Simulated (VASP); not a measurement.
TlI:

```
Tl I
1.0
     4.19800    0.00000    0.00000
     0.00000    4.19800    0.00000
     0.00000    0.00000    4.19800
Tl I
1 1
Direct
  0.00000 0.00000 0.00000
  0.50000 0.50000 0.50000
```

```yaml
Program: VASP 6.6.1
Task: single point
Functional: PBE
Potentials_or_basis: VASP PAW PBE potentials, release 64 (Tl_d, I)
Cutoff: 520 eV
k_mesh: 6 × 6 × 6
Occupations: fermi-dirac, width 0.05 eV
Spin: no spin polarisation
```

On this cell: pressure 1.2 GPa; largest force zero by symmetry; band gap on the k mesh 1.62 eV, indirect (least direct gap 1.98 eV).

The same run follows on a disturbed copy (atoms moved at random, drawn with an rms of 0.05 Å):

```xyz
2
Lattice="4.1980 0.0000 0.0000 0.0000 4.1980 0.0000 0.0000 0.0000 4.1980" Properties=species:S:1:pos:R:3 pbc="T T T"
Tl   -0.0042   -0.0281    0.0252
I     2.0945    2.1189    2.0769
```

**Question.** What does the disturbed cell give?

**Answer.** The energy moves by +0.3 meV/atom; pressure 1.2 GPa; largest force 0.020 eV/Å; band gap on the k mesh 1.62 eV, indirect (least direct gap 1.98 eV).

Forces in eV/Å, atoms in the order of the input:
```
Tl   0.000  0.014 -0.014
I    0.000 -0.014  0.014
```

Caveats: spin-orbit coupling is left out, which as a rule narrows the gap of such compounds by several tenths of an eV.

A k mesh can miss the band edges.

Timing: of two timed runs behind this (PBE single point; inputs of 2 atoms), the shorter took 18 s of wall time and the longer 2.3 min, on one MPI rank of AMD EPYC 7R13 (Zen 3). Launch command: `mpirun -np 1 vasp_std > vasp.out`. The hosts were shared with other jobs, which can slow a run.
